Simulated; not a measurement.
**ZrPt: straining the crystal, uniaxial strain along c**

One table from this session's results is given with a row withheld; the runs are named, their logs left out.

Program: an electronic-structure code. Level of theory: DFT PBE, scalar-relativistic, plane waves, PAW. These are calculated values, not measurements.

2 further runs of the same task are left out: 2 set aside as unsound or not needed.

## The structure to begin with

It takes space group Pm-3m (No. 221, cubic). The conventional cell has a = 3.355 Å, b = 3.355 Å, c = 3.355 Å, α = 90.00°, β = 90.00°, γ = 90.00°. Zr (site symmetry m-3m) has 8 Pt at 2.91 Å as nearest neighbours. Pt (site symmetry m-3m) has 8 Zr at 2.91 Å as nearest neighbours.

Coordinates:

```
Zr Pt
1.0
     3.35478    0.00000    0.00000
     0.00000    3.35478    0.00000
     0.00000    0.00000    3.35478
Zr Pt
1 1
Direct
  0.50000 0.50000 0.50000
  0.00000 0.00000 0.00000
```

It is the result of an earlier relaxation at this level (volume 18.88 Å³/atom; gap on the mesh: none (metal)).

The unstrained cell comes from an earlier run at this level (2 atoms, E(σ→0) -16708.6921 eV, gap none (metal)).

Set-up of the first run:

input.yaml reads:

```yaml
crystal:
  lattice:
    - [3.3631623811, 0.0, 0.0]
    - [0.0, 3.3631623811, 0.0]
    - [0.0, 0.0, 3.3212276881]
  atoms:
    - { symbol: Zr, position: [0.5, 0.5, 0.5] }
    - { symbol: Pt, position: [0.0, 0.0, 0.0] }
basis:
  ecutwfc: 420
kpoints:
  mp_grid: { grid: [12, 12, 12] }
hamiltonian:
  xc: pbe
scf:
  occupations: { method: gaussian, width: 0.1 }
output:
  forces: true
  stress: true
  eigenvalues: true
relax:
  adjacent_minimum: "off"
  f_tol: 0.008
  max_steps: 40
  cell: { stress_tol: 0.05, fix: [c, angles] }
```

Among the steps run: Strain -1.0 %; The cell strained by +1.0 %; Strain -2.0 %; Strain +2.0 %; The cell strained by -3.0 %; At +3.0 %.

One of the session's tables, all rows but one given; the rest of the session is left out.

Lengths are those of the vectors of the cell that was run; stresses in GPa:

| strain (%) | ΔE (meV/atom) | a (Å) | b (Å) | c (Å) |
| --- | --- | --- | --- | --- |
| -3.0 | -0.7 | 3.404 | 3.404 | 3.254 |
| -2.0 | -0.8 | 3.388 | 3.388 | 3.288 |
| -1.0 | -0.4 | 3.372 | 3.372 | 3.321 |
| +0.0 | 0.0 | 3.355 | 3.355 | 3.355 |
| +1.0 | -0.6 | 3.336 | 3.336 | 3.388 |
| +2.0 | ? | ? | ? | ? |
| +3.0 | -2.2 | 3.304 | 3.304 | 3.455 |

**Question.** Estimate the row for strain (%) = +2.0.

Worked estimate for «ΔE (meV/atom)». A straight line through the neighbours (1.0, -0.6) and (3.0, -2.2) gives -0.6 + (-2.2 + 0.6) × (2.0 − 1.0) / (3.0 − 1.0) = -1.4; a parabola fitted to 3 rows on both sides gives -1.3.

The run gave: ΔE (meV/atom): -1.5; a (Å): 3.319; b (Å): 3.319; c (Å): 3.422. In «ΔE (meV/atom)» the line misses by +0.1 and the parabola by +0.2.

ΔE is over the unstrained cell. Stress in GPa, positive in compression, on the Cartesian axes of the input. 

Wall time of the runs with 2 atoms in the input: PBE single point, 2.5 s on one thread; PBE cell relaxation (7 runs), 8.2 to 35 s each on 1 to 2 threads. They ran on Arm Neoverse V2 (where recorded). This isn't a like-for-like benchmark. Some hosts were shared, so the times are rough. The program was a development build.
